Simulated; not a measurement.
Superlattices of relaxed bulk AlAs (P6_3mc, not its usual structure, 23.49 Å³/atom, gap on the mesh 1.70 eV) and GaAs in the same structure; m/n counts planes of the exchanged element, first for AlAs. Cell and atoms are relaxed, and the formation energy counts from both relaxed end members.

The calculation used DFT PBE, scalar-relativistic, plane waves, PAW.

Cutoff 420 eV, Gaussian smearing of 0.10 eV, energies at zero smearing, symmetry of each start kept, no spin polarisation.

```tsv
start	atoms	k mesh	formation energy (meV/atom)	volume (Å³/atom)	gap on the mesh (eV)
2/2 along [001]	8	12×12×4	1.3	23.60	0.77
2/4 along [001]	12	12×12×2	0.9	23.63	0.54
1/2 along [001]	12	12×12×2	1.7	23.63	0.52
1/1 along [001]	4	12×12×6	2.5	23.60	0.60
```

Cost: 4 runs of about 21 core-minutes in all, on Arm Neoverse V1 (shared hosts).